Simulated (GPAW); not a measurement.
Crystal: HfPbO3.

```
Pb Hf O
1.0
     4.15548    0.00000    0.00000
     0.00000    4.15548    0.00000
     0.00000    0.00000    4.15548
Pb Hf O
1 1 3
Direct
  0.00000 0.00000 0.00000
  0.50000 0.50000 0.50000
  0.50000 0.50000 0.00000
  0.50000 0.00000 0.50000
  0.00000 0.50000 0.50000
```

The cell comes from a database or a generator and needn't be the stable form of this composition.

| Quantity | Value |
| --- | --- |
| Program | GPAW 26.7.0 |
| Task | relaxation of cell and atoms |
| Functional | PBEsol |
| Potentials or basis | PAW data sets generated in the run's folder for this functional |
| Cutoff | 800 eV |
| Basis | pw |
| k mesh | 6 × 6 × 6 |
| Occupations | fermi-dirac, width 0.05 eV |
| Spin | no spin polarisation |

At the start: pressure -4.0 GPa; volume 14.35 Å³/atom.

Task: How do energy, volume and symmetry change on relaxing?

Result: Over 3 steps the energy falls by 4.1 meV/atom and the volume is 14.01 Å³/atom (-2.4 %); space group Pm-3m (No. 221, to 0.05 Å).

The path:
```csv
step,energy change (eV),largest force (eV/Å),pressure (GPa),volume (Å³)
1,0.0000,0.0000,-4.04,71.76
2,-0.0050,0.0000,-3.53,71.53
3,-0.0205,0.0000,0.12,70.03
```

Final structure:
```yaml
crystal:
  lattice:
    - [4.12190, 0.00000, 0.00000]
    - [0.00000, 4.12190, 0.00000]
    - [0.00000, 0.00000, 4.12190]
  atoms:
    - { symbol: Pb, position: [0.00000, 0.00000, 0.00000] }
    - { symbol: Hf, position: [0.50000, 0.50000, 0.50000] }
    - { symbol: O, position: [0.50000, 0.50000, 0.00000] }
    - { symbol: O, position: [0.50000, 0.00000, 0.50000] }
    - { symbol: O, position: [0.00000, 0.50000, 0.50000] }
```

Caveat: the real-space grid changes only in steps as the cell moves.

The PBEsol cell relaxation behind this (5 atoms in its input) needed 2.3 min on one thread of Arm Neoverse V2. The host was shared with other jobs, which can slow a run.
